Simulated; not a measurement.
## What DFT gives for NaHO

```
O H Na
1.0
     3.37777    0.00000    0.00000
     0.00000    3.47874    0.00000
     1.28798    0.00000    5.77295
O H Na
2 2 2
Cartesian
  0.8579 0.8697 1.3624
  3.8078 2.6091 4.4105
  0.7476 0.8697 2.2457
  3.9181 2.6091 3.5273
  2.1383 0.8697 4.7396
  2.5274 2.6091 1.0334
```

The numbers come from plane-wave PAW DFT: PBE, no spin polarisation, 420 eV, 8×7×5 Γ-centred k points, methfessel-paxton occupations (width 0.0545 eV). Nothing was relaxed.

- Forces: The largest is on O1 (and as large on other atoms): 5.16 eV/Å, components (0.64, 0.00, -5.12). It makes 180° with the line to a nearest neighbour, H3 at 0.89 Å, pointing away from it.
- Stress: The pressure is 6.7 GPa (compression positive), so with the atoms held at these fractions the cell would first expand; the forces are large, so a full relaxation may end otherwise. The principal stresses -1.1, 0.8, 20.3 GPa differ, so its shape would change too.
- Electronic structure: The gap is 3.03 eV, indirect (the least direct gap found is 3.10 eV).
- Band edges: Within 0.7 eV of the edges, the states project mainly on O p (97 %) below the gap and on Na s (54 %), O s (18 %) and H s (13 %) above it.

Origin: a database entry at a rescaled volume. Caveats: forces this large suggest misplaced atoms in the database entry; atoms or cell far from equilibrium.

The run behind this (6 atoms in its input) took 67 s (wall time) on one thread (processor not recorded). The program was a development build.
